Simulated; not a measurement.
# Ti2O: how well frozen cores do

Does the method matter for Ti2O? The same cell, functional and mesh are run with full-potential LAPW, PAW with frozen cores and all-electron PAW on datasets made for the crystal.

Program: an electronic-structure code. Level of theory: DFT PBE, scalar-relativistic. These are calculated values, not measurements.

## 1. The system as given

The structure is trigonal, space group P-3m1 (No. 164). The conventional cell has a = 2.919 Å, b = 2.919 Å, c = 4.713 Å, α = 90.00°, β = 90.00°, γ = 120.00°. Ti (site symmetry 3m) is surrounded by 3 O at 2.14 Å. O (site symmetry -3m) is surrounded by 6 Ti at 2.14 Å.

Coordinates:

```
CELL_PARAMETERS angstrom
2.91940 0.00000 0.00000
-1.45970 2.52827 0.00000
0.00000 0.00000 4.71300
ATOMIC_POSITIONS crystal
Ti 0.66667 0.33333 0.27874
Ti 0.33333 0.66667 0.72126
O 0.00000 0.00000 0.00000
```

The geometry is a database entry used as it stands. It may stem from high pressure or temperature, or be incomplete, so it serves as a test cell.

Atoms are numbered in the order of the input: Ti1, Ti2, O3.

## 2. Full-potential LAPW

Contents of input.yaml:

```yaml
crystal:
  lattice:
    - [2.9193980238, 0.0, 0.0]
    - [-1.4596990119, 2.5282728524, 0.0]
    - [0.0, 0.0, 4.713]
  atoms:
    - { symbol: Ti, position: [0.6666666667, 0.3333333333, 0.27874] }
    - { symbol: Ti, position: [0.3333333333, 0.6666666667, 0.72126] }
    - { symbol: O, position: [0.0, 0.0, 0.0] }
kpoints:
  mp_grid: { grid: [13, 13, 7] }
  band_path:
    path:
      - [0.0, 0.0, 0.0]
      - [0.5, 0.0, 0.0]
      - [0.3333333333, 0.3333333333, 0.0]
      - [0.0, 0.0, 0.0]
      - [0.0, 0.0, 0.5]
      - [0.5, 0.0, 0.5]
      - [0.3333333333, 0.3333333333, 0.5]
      - [0.0, 0.0, 0.5]
      - [0.5, 0.0, 0.5]
    npoints: 8
scf:
  occupations: { method: fermi_dirac, width: 0.05 }
hamiltonian:
  xc: pbe
  pseudopotentials: { kind: all_electron, lapw: { basis_error: 0.001 } }
output:
  forces: true
  stress: true
  eigenvalues: true
  populations: true
  dos: { projected: true, de: 0.2, e_range: [-14, 8] }
```

Run with:

```bash
$ dft run input.yaml --threads 1 --pin off --max-ram 3072MiB --backend cpu --events-out ev --progress --plain --runs-dir out
```

What it wrote:

```text
Ti: projections on atomic orbitals take those of the free atom 1s2 2s2 2p6 3s2 3p6 3d2 4s2, of charge +0.00 (hamiltonian.pseudopotentials.projection_atoms)
O: projections on atomic orbitals take those of the free atom 1s2 2s2 2p4, of charge +0.00 (hamiltonian.pseudopotentials.projection_atoms)
LAPW: plane waves up to 9.517 Å⁻¹, error target 1.0e-3 eV per atom; small_component_spin mean_spin; O in spheres of 0.987 Å, 8 of its electrons in bands, Dirac shells []; Ti in spheres of 1.150 Å, 18 of its electrons in bands, Dirac shells []
Engine: dft
Pseudopotentials: kind: all_electron
Pseudopotential: Ti, LAPW, valence charge 18, Koelling and Harmon's equation, gaussian nucleus
Pseudopotential: O, LAPW, valence charge 8, Koelling and Harmon's equation, gaussian nucleus
Functional definition: PBE
  parameter kappa = 0.804
  parameter beta = 0.06672455060314922
  exchange = pbe_x(kappa = kappa, mu = beta*pi^2/3)
  correlation = pbe_c(beta = beta)
Crystal: 3 atoms, lattice volume = 34.787 Å³
Basis set: ecut = 345.0487484767832 eV, 537 PW (Γ), exchange–correlation at level 2
Bands: 27, of which v1, the nominal top of the filled ones, is band 22 counted from 1 (21 counted from 0)
Symmetry: 12 space group operations
Space group: P-3m1 (ITA 164), of the structure as read, at distance tolerance 3.3e-5 Å
k-points: 126 of 1183
Non-local potential: Ti, projectors of the file, none
Non-local potential: O, projectors of the file, none
Initial density: superposition of atomic densities (chi_scale 0.1, normalization cell, long waves kept (reshape's long-wave potential 0.16 eV rms))
Initial wavefunctions: plane waves of lowest kinetic energy (no species holds an atomic orbital)
Functional: x = pbe(κ = 0.804, μ = 0.2195149727645171), c = pbe(β = 0.06672455060314922)
iter 1 solved again at ethr=5.75e-3 eV; its pass at ethr=1.00e-1 eV (dr2=2.53e0 eV) is discarded
SCF iter   1: F=—  HF=-48519.279084 eV  |F-HF|=—  |Δ(HF+E_count)|=         —  Δρ=8.24e-2  dr2=2.53e0  ethr=5.75e-3  ⟨swp⟩=2.0  Hψ=21902  notcnv=0
preconditioner: auto → Kerker (q_TF=auto, 2.837 Å⁻¹)  [metal: Δε(μ)=0.027 eV  Ē_g=9.455 eV  σ=0.050 eV  W_gap=0.13  n_scr=22 (ndim 8)  ℏωp=23.6 eV  f_vac=0.000  D(μ)=0.80/eV (n_scr^D=2)]
SCF iter   2: F=—  HF=-48518.260824 eV  |F-HF|=—  |Δ(HF+E_count)|=    1.02e0  Δρ=3.07e-2  dr2=1.16e0  ethr=5.75e-3  ⟨swp⟩=3.0  Hψ=10743  notcnv=0
SCF iter   3: F=—  HF=-48517.998600 eV  |F-HF|=—  |Δ(HF+E_count)|=   2.62e-1  Δρ=3.01e-2  dr2=6.06e-1  ethr=2.63e-3  ⟨swp⟩=2.0  Hψ=10463  notcnv=0
SCF iter   4: F=—  HF=-48517.880934 eV  |F-HF|=—  |Δ(HF+E_count)|=   1.18e-1  Δρ=8.66e-3  dr2=1.00e-1  ethr=1.38e-3  ⟨swp⟩=2.0  Hψ=11091  notcnv=0
SCF iter   5: F=—  HF=-48517.856352 eV  |F-HF|=—  |Δ(HF+E_count)|=         —  Δρ=4.73e-3  dr2=1.63e-2  ethr=2.28e-4  ⟨swp⟩=2.9  Hψ=11374  notcnv=0
the basis was enlarged: its passes take 622.3 KiB over the memory plan, 1 of 1 planned eigensolver slots
iter 6 solved again at ethr=2.03e-6 eV; its pass at ethr=3.71e-5 eV (dr2=8.92e-4 eV) is discarded
SCF iter   6: F=—  HF=-48517.850972 eV  |F-HF|=—  |Δ(HF+E_count)|=   5.38e-3  Δρ=1.17e-3  dr2=8.85e-4  ethr=2.03e-6  ⟨swp⟩=2.0  Hψ=18184  notcnv=0
SCF iter   7: F=—  HF=-48517.850564 eV  |F-HF|=—  |Δ(HF+E_count)|=   4.08e-4  Δρ=5.33e-4  dr2=1.28e-4  ethr=2.01e-6  ⟨swp⟩=3.0  Hψ=11035  notcnv=0
SCF iter   8: F=—  HF=-48517.850491 eV  |F-HF|=—  |Δ(HF+E_count)|=   7.35e-5  Δρ=2.95e-4  dr2=5.38e-5  ethr=2.91e-7  ⟨swp⟩=2.0  Hψ=10627  notcnv=0
SCF iter   9: F=—  HF=-48517.850472 eV  |F-HF|=—  |Δ(HF+E_count)|=   1.88e-5  Δρ=1.48e-4  dr2=1.27e-5  ethr=1.22e-7  ⟨swp⟩=2.0  Hψ=10627  notcnv=0
SCF iter  10: F=—  HF=-48517.850467 eV  |F-HF|=—  |Δ(HF+E_count)|=   5.02e-6  Δρ=2.03e-5  dr2=1.91e-7  ethr=2.89e-8  ⟨swp⟩=2.1  Hψ=10641  notcnv=0
SCF iter  11: F=-48517.850467 eV  HF=-48517.850467 eV  |F-HF|=7.86e-9  |Δ(HF+E_count)|=   4.04e-8  Δρ=5.05e-6  dr2=1.06e-8  ethr=4.34e-10  ⟨swp⟩=2.2  Hψ=10663  notcnv=0
SCF 1 converged in 11 iterations: F = -48517.850467 eV  dr2 = 1.06e-8
NSCF: frozen V_eff on 65 k-points
SCF converged after 11 iterations
Free energy (F): -48517.850467 eV
Harris-Foulkes:  -48517.850467 eV  (|F-HF|=7.86e-9)
Internal energy: -48517.843208 eV  (E = F + TS)
E sigma→0 (E₀):  -48517.846837 eV
Entropy (-TS):   -0.007259 eV (-2.420 meV/atom)
Fermi energy:    16.602457 eV
--- Per-component energies (eV) ---
  E_band       = -6269.095106
  E_kinetic    = 48970.334925
  E_xc         = -2532.391135
  E_electrostatic = -94955.786998  (all electrons and nuclei)
  E_smearing   = -0.007259  (= −TS)
  E_closure    = 0.000000  (closes the sum)
  E_atoms      = -48494.145604  (free atoms, spherical and without spin; not in F)
  Σ components = -48517.850467   (vs F -48517.850467, Δ=0.00e0)
  Basis errors (estimates in eV, not in F): energy 3.1e-4 per atom: plane waves 2.7e-4 (1.5e-4 summed), levels above the bands 8.1e-17, relativity 2.7e-8, radial functions 4.3e-5, core shells 1.3e-6; eigenvalues (radial functions only) 1.0e-6; not estimated: angular momenta, meshes, grids; target (lapw.basis_error) 1.0e-3; muffin-tin radii O 0.987 Å, Ti 1.150 Å
--- Forces (eV/Å), atoms counted from 1 ---
  atom   1  Ti    -0.00000000     0.00000000    -1.09649887
  atom   2  Ti     0.00000000    -0.00000000     1.09649887
  atom   3  O     -0.00000000     0.00000000     0.00000000
  max |Σ_I F_I| component: 4.44e-16 eV/Å
--- Stress (GPa, compression-positive) ---
        9.918336       0.000000       0.000000
        0.000000       9.918336       0.000000
        0.000000       0.000000      15.859695
  P = ⅓ Tr σ = 11.8988 GPa (118.988 kbar)
--- Band table (eV; the first three rows and the last of 126) ---
  k-point 0: bands = ["-491.7586", "-421.9210", "-421.9210", "-421.9072", "-421.9072", "-421.9072", "-421.9072", "-40.5690", "-40.3870", "-17.3126", "-16.5337", "-16.5337", "-16.4223", "-16.4079", "-16.4079", "-4.5170", "8.9585", "10.8012", "10.8012", "12.8366", "16.1195", "16.9395", "17.0150", "17.0150", "17.5011", "17.5011", "17.9363"]
  k-point 1: bands = ["-491.7586", "-421.9210", "-421.9210", "-421.9072", "-421.9072", "-421.9072", "-421.9072", "-40.5638", "-40.3925", "-17.2748", "-16.5313", "-16.5313", "-16.4652", "-16.4103", "-16.4103", "-4.5027", "8.8547", "10.7830", "10.7830", "13.0807", "15.8891", "16.9899", "16.9899", "17.1984", "17.4845", "17.4845", "18.1620"]
  k-point 2: bands = ["-491.7586", "-421.9210", "-421.9210", "-421.9072", "-421.9072", "-421.9072", "-421.9072", "-40.5506", "-40.4061", "-17.1709", "-16.5809", "-16.5255", "-16.5255", "-16.4161", "-16.4161", "-4.4703", "8.6460", "10.7431", "10.7431", "13.6820", "15.5046", "16.8134", "16.8134", "17.6174", "17.8380", "17.8380", "18.4863"]
  k-point 125: bands = ["-491.7586", "-421.9210", "-421.9210", "-421.9072", "-421.9072", "-421.9072", "-421.9072", "-40.3912", "-40.3796", "-17.0560", "-17.0532", "-16.9287", "-16.7989", "-16.5295", "-16.5106", "-3.9614", "8.8672", "9.1991", "9.7105", "14.8987", "15.6492", "15.6803", "17.8312", "17.9584", "18.4050", "19.3371", "19.4183"]
--- Löwdin populations: 3 sites ---
  site symbol       q [e]
     0     Ti     21.5205
     1     Ti     21.5205
     2      O      8.7331
  spilling = 0.004344 (of n_electrons = 52.000000)
```

Wall time 51 s (1 thread, shared host).

This run gives: pressure 11.90 GPa; no gap; largest force 1.096 eV/Å.

At the corners of the path (eV, zero at the Fermi level):

```csv
point,band 19,band 20,band 21,band 22,band 23,band 24,band 25
Γ,-5.80,-3.77,-0.48,0.34,0.41,0.41,0.90
M,-6.33,-2.87,-1.44,-0.52,1.21,1.64,2.94
K,-6.80,-2.04,-1.29,-1.29,1.51,1.51,2.02
Γ,-5.80,-3.77,-0.48,0.34,0.41,0.41,0.90
A,-5.89,-2.06,-1.65,0.06,0.06,1.38,1.93
L,-6.23,-1.65,-1.47,-0.68,-0.45,0.77,2.92
H,-6.89,-1.69,-0.90,-0.90,1.39,1.39,1.64
A,-5.89,-2.06,-1.65,0.06,0.06,1.38,1.93
L,-6.23,-1.65,-1.47,-0.68,-0.45,0.77,2.92
```

States per cell, counted by energy window (eV from the Fermi level, on a grid of 0.20 eV):

```csv
from,to,total,Ti 3d,O 2p,Ti 4s
-9,-8,0.29,0.04,0.21,0.02
-8,-7,2.10,0.30,1.55,0.19
-7,-6,3.13,0.52,2.50,0.06
-6,-5,0.48,0.08,0.40,0.00
-5,-4,0.00,0.00,0.00,0.00
-4,-3,0.05,0.01,0.00,0.03
-3,-2,1.24,0.77,0.05,0.33
-2,-1,2.68,2.19,0.09,0.27
-1,0,1.93,1.61,0.11,0.14
0,1,1.72,1.63,0.05,0.01
1,2,4.13,3.80,0.24,0.02
2,3,3.37,3.10,0.14,0.04
```

## 3. PAW with frozen cores

input.yaml: that of step 2 with these lines changed.

```diff
@@ -27,3 +27,3 @@
   xc: pbe
-  pseudopotentials: { kind: all_electron, lapw: { basis_error: 0.001 } }
+  pseudopotentials: { kind: paw }
 output:
@@ -32,3 +32,5 @@
   eigenvalues: true
+  efg: { contact_densities: true }
   populations: true
+  bader: true
   dos: { projected: true, de: 0.2, e_range: [-14, 8] }
```

Run with:

```bash
$ dft run input.yaml --threads 1 --pin off --max-ram 3072MiB --backend cpu --events-out ev --progress --plain --runs-dir out
```

What it wrote:

```text
Engine: dft
Pseudopotentials: kind: paw
Pseudopotential: Ti, paw, valence charge 12, recommended cutoff 420 eV (normal)
Pseudopotential: O, paw, valence charge 6, recommended cutoff 420 eV (normal)
Functional definition: PBE
  parameter kappa = 0.804
  parameter beta = 0.06672455060314922
  exchange = pbe_x(kappa = kappa, mu = beta*pi^2/3)
  correlation = pbe_c(beta = beta)
Crystal: 3 atoms, lattice volume = 34.787 Å³
Basis set: ecut = 420 eV, 687 PW (Γ), exchange–correlation on 40×40×64 points (8 copies of the dense FFT grid, shifted against one another)
Bands: 19, of which v1, the nominal top of the filled ones, is band 15 counted from 1 (14 counted from 0)
Symmetry: 12 space group operations
Space group: P-3m1 (ITA 164), of the structure as read, at distance tolerance 3.3e-5 Å
k-points: 126 of 1183
Non-local potential: Ti, projectors of the file, l = 0: 3, l = 1: 2, l = 2: 3, l = 3: 1
Non-local potential: O, projectors of the file, l = 0: 2, l = 1: 2, l = 2: 1
PAW form: soft (Blöchl's): semilocal exchange-correlation on the pseudo side does not see the compensation charge
PAW one-centre angular grid: Ti, 590 points (default); XC on 64 Gauss nodes
PAW one-centre angular grid: O, 110 points (default); XC on 64 Gauss nodes
Initial density: superposition of atomic densities (neutral atoms: chi_scale 0, normalization atom), corrected by the library's trained network
Initial wavefunctions: pseudopotential atomic-orbital guess
Functional: x = pbe(κ = 0.804, μ = 0.2195149727645171), c = pbe(β = 0.06672455060314922)
SCF iter   1: F=—  HF=-5569.579260 eV  |F-HF|=—  |Δ(HF+E_count)|=         —  Δρ=7.62e-3  dr2=2.40e-2  ethr=1.77e-3  ⟨swp⟩=4.2  Hψ=8940  notcnv=0
preconditioner: auto → none  [metal: Δε(μ)=0.077 eV  Ē_g=8.116 eV  σ=0.050 eV  W_gap=0.36  n_scr=8 (ndim 8)  ℏωp=23.6 eV  f_vac=0.000  D(μ)=0.85/eV (n_scr^D=2)  sad-step TF]
SCF iter   2: F=—  HF=-5569.576969 eV  |F-HF|=—  |Δ(HF+E_count)|=   2.29e-3  Δρ=4.67e-3  dr2=1.26e-2  ethr=7.99e-5  ⟨swp⟩=1.2  Hψ=3429  notcnv=0
SCF iter   3: F=—  HF=-5569.575026 eV  |F-HF|=—  |Δ(HF+E_count)|=   1.94e-3  Δρ=2.44e-3  dr2=3.34e-3  ethr=4.20e-5  ⟨swp⟩=2.0  Hψ=4157  notcnv=0
SCF iter   4: F=—  HF=-5569.574241 eV  |F-HF|=—  |Δ(HF+E_count)|=   7.85e-4  Δρ=4.09e-4  dr2=8.95e-5  ethr=1.11e-5  ⟨swp⟩=2.0  Hψ=3543  notcnv=0
SCF iter   5: F=—  HF=-5569.574260 eV  |F-HF|=—  |Δ(HF+E_count)|=   1.96e-5  Δρ=1.03e-4  dr2=1.97e-6  ethr=2.98e-7  ⟨swp⟩=2.1  Hψ=3681  notcnv=0
SCF iter   6: F=—  HF=-5569.574262 eV  |F-HF|=—  |Δ(HF+E_count)|=   1.09e-6  Δρ=3.17e-5  dr2=2.07e-7  ethr=6.57e-9  ⟨swp⟩=2.7  Hψ=4017  notcnv=0
SCF iter   7: F=-5569.574262 eV  HF=-5569.574262 eV  |F-HF|=1.47e-9  |Δ(HF+E_count)|=   1.02e-8  Δρ=4.02e-6  dr2=1.97e-9  ethr=3.33e-10  ⟨swp⟩=4.3  Hψ=7970  notcnv=0
SCF 1 converged in 7 iterations: F = -5569.574262 eV  dr2 = 1.97e-9
NSCF: frozen V_eff on 65 k-points
SCF converged after 7 iterations
Free energy (F): -5569.574262 eV
Harris-Foulkes:  -5569.574262 eV  (|F-HF|=1.47e-9)
Internal energy: -5569.567007 eV  (E = F + TS)
E sigma→0 (E₀):  -5569.570634 eV
Entropy (-TS):   -0.007255 eV (-2.418 meV/atom)
Fermi energy:    16.171402 eV
--- Per-component energies (eV) ---
  E_band       = -235.536750
  E_kinetic    = 726.909785
  E_local      = -1666.261056  (includes V_loc(G=0)·N_el)
  E_nonlocal   = 63.113377
  E_hartree    = 680.225287
  E_xc         = -271.741438
  E_vxc        = -342.246319  (∫ρ·V_xc dr)
  E_paw        = -2253.459060  (= ΣΔE_a)
  E_vpaw       = -377.505221  (= ΣTr[D̂ρ^β])
  E_aug_tail   = 0.002643  (compensation charges beyond the density's cutoff)
  E_ewald      = -2848.356544
  E_smearing   = -0.007255  (= −TS)
  E_closure    = 0.000000  (closes the sum)
  Σ components = -5569.574262   (vs F -5569.574262, Δ=0.00e0)
--- Forces (eV/Å), atoms counted from 1 ---
  atom   1  Ti    -0.00000000     0.00000000    -1.09289702
  atom   2  Ti     0.00000000    -0.00000000     1.09289702
  atom   3  O     -0.00000000    -0.00000000     0.00000000
  max |Σ_I F_I| component: 9.25e-18 eV/Å
--- Stress (GPa, compression-positive) ---
        9.917672       0.000000      -0.000000
        0.000000       9.917672       0.000000
       -0.000000       0.000000      15.885838
  P = ⅓ Tr σ = 11.9071 GPa (119.071 kbar)
--- PAW observables at the nuclei: V_zz in 10²¹ V/m², potentials from the cell's mean, atoms counted from 1 ---
  atom   1  Ti V_zz =    -0.805163   η = 0.0000   by run symmetry: allowed
            electrostatic potential = -2533.921152 V   contact ρ = 56787.441667 e/Å³
  atom   2  Ti V_zz =    -0.805163   η = 0.0000   by run symmetry: allowed
            electrostatic potential = -2533.921152 V   contact ρ = 56787.441667 e/Å³
  atom   3  O  V_zz =    -0.703607   η = 0.0000   by run symmetry: allowed
            electrostatic potential = -627.922925 V   contact ρ = 2156.671039 e/Å³
--- Band table (eV; the first three rows and the last of 126) ---
  k-point 0: bands = ["-40.9980", "-40.8159", "-17.7416", "-16.9611", "-16.9611", "-16.8510", "-16.8355", "-16.8355", "-4.9518", "8.5261", "10.3673", "10.3673", "12.4051", "15.6858", "16.5095", "16.5847", "16.5847", "17.0683", "17.0683"]
  k-point 1: bands = ["-40.9928", "-40.8213", "-17.7039", "-16.9587", "-16.9587", "-16.8940", "-16.8379", "-16.8379", "-4.9374", "8.4225", "10.3495", "10.3495", "12.6493", "15.4567", "16.5592", "16.5592", "16.7672", "17.0530", "17.0530"]
  k-point 2: bands = ["-40.9796", "-40.8349", "-17.5999", "-17.0098", "-16.9531", "-16.9531", "-16.8435", "-16.8435", "-4.9048", "8.2137", "10.3094", "10.3094", "13.2507", "15.0730", "16.3825", "16.3825", "17.1850", "17.4071", "17.4071"]
  k-point 125: bands = ["-40.8200", "-40.8085", "-17.4843", "-17.4814", "-17.3567", "-17.2267", "-16.9574", "-16.9385", "-4.3936", "8.4348", "8.7667", "9.2781", "14.4670", "15.2178", "15.2489", "17.4001", "17.5273", "17.9738", "18.9055"]
--- Löwdin populations: 3 sites ---
  site symbol       q [e]
     0     Ti     11.5212
     1     Ti     11.5212
     2      O      6.7171
  spilling = 0.008012 (of n_electrons = 30.000000)
--- Bader charges: 3 sites ---
  site symbol  charge [e]  shift [e]
     0     Ti      0.6972     0.0002
     1     Ti      0.6972     0.0002
     2      O     -1.3943     0.0004
  estimated error of the sums over rays = 5.6e-4 e
```

Run time: 38 s. Hardware: 1 thread, shared host.

Read from it: pressure 11.91 GPa; no gap; largest force 1.093 eV/Å; Vzz Ti1 -0.81 (η = 0.00), O3 -0.70 (η = 0.00) (10²¹ V/m²).

```csv
atom,Bader charge (e),basin volume (Å³)
Ti1,+0.70,12.34
O3,-1.39,10.11
```

## 4. All-electron PAW on datasets made for the crystal

input.yaml: that of step 3 with these lines changed.

```diff
@@ -27,3 +27,3 @@
   xc: pbe
-  pseudopotentials: { kind: paw }
+  pseudopotentials: { kind: all_electron, datasets: crystal }
 output:
@@ -33,4 +33 @@
   efg: { contact_densities: true }
-  populations: true
-  bader: true
-  dos: { projected: true, de: 0.2, e_range: [-14, 8] }
```

Run with:

```bash
$ dft run input.yaml --threads 1 --pin off --max-ram 3072MiB --backend cpu --events-out ev --progress --plain --runs-dir out
```

What it wrote, shortened:

```text
[...]
band count auto-derived: 25 (N_el = 30.0; filled up to band 15; 19 by the electrons, moments and atoms)
[...]
Pseudopotentials: kind: all_electron
Pseudopotential: Ti, paw, valence charge 12, recommended cutoff 380 eV (normal), Koelling and Harmon's equation, gaussian nucleus
Pseudopotential: O, paw, valence charge 6, recommended cutoff 380 eV (normal), Koelling and Harmon's equation, gaussian nucleus
Functional definition: PBE
[...]
Crystal: 3 atoms, lattice volume = 34.787 Å³
Basis set: ecut = 380 eV, 579 PW (Γ), exchange–correlation on 40×40×60 points (8 copies of the dense FFT grid, shifted against one another)
Bands: 25, of which v1, the nominal top of the filled ones, is band 15 counted from 1 (14 counted from 0)
Symmetry: 12 space group operations
Space group: P-3m1 (ITA 164), of the structure as read, at distance tolerance 3.3e-5 Å
k-points: 126 of 1183
[...]
  atom   2  Ti     0.00000000    -0.00000000     1.09620118
  atom   3  O      0.00000000    -0.00000000     0.00000000
[...]
--- Stress (GPa, compression-positive) ---
        9.917988       0.000000       0.000000
       -0.000000       9.917988       0.000000
        0.000000       0.000000      15.859845
  P = ⅓ Tr σ = 11.8986 GPa (118.986 kbar)
--- PAW observables at the nuclei: V_zz in 10²¹ V/m², potentials from the cell's mean, atoms counted from 1 ---
  atom   1  Ti V_zz =    -0.748918   η = 0.0000   by run symmetry: allowed
            electrostatic potential = -2533.787250 V   contact ρ = 56834.859000 e/Å³
  atom   2  Ti V_zz =    -0.748918   η = 0.0000   by run symmetry: allowed
            electrostatic potential = -2533.787250 V   contact ρ = 56834.859000 e/Å³
  atom   3  O  V_zz =    -0.697709   η = 0.0000   by run symmetry: allowed
            electrostatic potential = -627.963974 V   contact ρ = 2157.198170 e/Å³
--- Band table (eV; the first three rows and the last of 126) ---
[... band rows left out ...]
[...]
```

Run time: 29 s. Hardware: 1 thread, shared host.

In short: pressure 11.90 GPa; no gap; largest force 1.096 eV/Å; Vzz Ti1 -0.75 (η = 0.00), O3 -0.70 (η = 0.00) (10²¹ V/m²).

```csv
atom,contact density (e/Å³)
Ti1,56834.86
O3,2157.198
```

## 5. The methods compared

| method | pressure (GPa) | largest force (eV/Å) | Vzz Ti1 (10²¹ V/m²) | Vzz O3 (10²¹ V/m²) | SCF cycles, all passes |
| --- | --- | --- | --- | --- | --- |
| LAPW | 11.90 | 1.096 | – | – | 11 |
| PAW | 11.91 | 1.093 | -0.81 | -0.70 | 7 |
| crystal datasets | 11.90 | 1.096 | -0.75 | -0.70 | 9 |

## 6. Outcome

| quantity | value |
| --- | --- |
| pressure | LAPW 11.90, PAW 11.91, crystal datasets 11.90 GPa |
| gap (LAPW) | none |
| largest force | LAPW 1.096, PAW 1.093, crystal datasets 1.096 eV/Å |
| Bader charges (PAW) | Ti1 +0.70, O3 -1.39 e |

What this shows: At this geometry the cell is under compression of 11.9 GPa, so it would expand if let go. There is no gap at this level; the crystal is a metal here. Ti 3d carries the largest share, 95 %, of the projected states within 0.3 eV of the Fermi level. The projection holds only the free atom's occupied shells (Ti 4s, Ti 3d, O 2p in this range). The field gradient at Ti1, the largest by crystal datasets, is -0.81 by PAW and -0.75 by crystal datasets (10²¹ V/m²); frozen cores can miss part of the core's response. In pressure, PAW differs from LAPW by less than 0.01 GPa. The forces differ by at most 4 meV/Å in a component, on a largest force of 1.096 eV/Å.
